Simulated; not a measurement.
Input and command of a calculation (plane waves; scalar-relativistic PAW potentials unless the input names others):

```yaml
crystal:
  lattice:
    - [4.1613564129, 0.0, 0.0]
    - [0.0, 4.1613564129, 0.0]
    - [0.0, 0.0, 4.1613564129]
  atoms:
    - { symbol: Zr, position: [0.0, 0.0, 0.0] }
    - { symbol: Pb, position: [0.5, 0.5, 0.5] }
    - { symbol: O, position: [0.5, 0.0, 0.0] }
    - { symbol: O, position: [0.0, 0.0, 0.5] }
    - { symbol: O, position: [0.0, 0.5, 0.0] }
basis:
  ecutwfc: 500
kpoints:
  mp_grid: { grid: [0, 6, 6] }
hamiltonian:
  xc: r2scan
scf:
  occupations: { method: gaussian, width: 0.02 }
  max_iter: 50
output:
  forces: true
  eigenvalues: true
  stress: true
relax:
  adjacent_minimum: "off"
  f_tol: 0.01
  max_steps: 80
  cell: { stress_tol: 0.05 }
```

```bash
dft run input.yaml --threads 1 --pin off --max-ram 3072MiB --backend cpu --events-out ev --progress --plain --runs-dir out
```

What will the program do with this input?

The program refuses it, because of a mesh with a zero (kpoints.mp_grid.grid: [6, 6, 6] → [0, 6, 6]). With the sound run's settings it is accepted.

Abridged log:
```
Error: invalid value for `kpoints.mp_grid.grid`: each dimension must be in 1..=255
```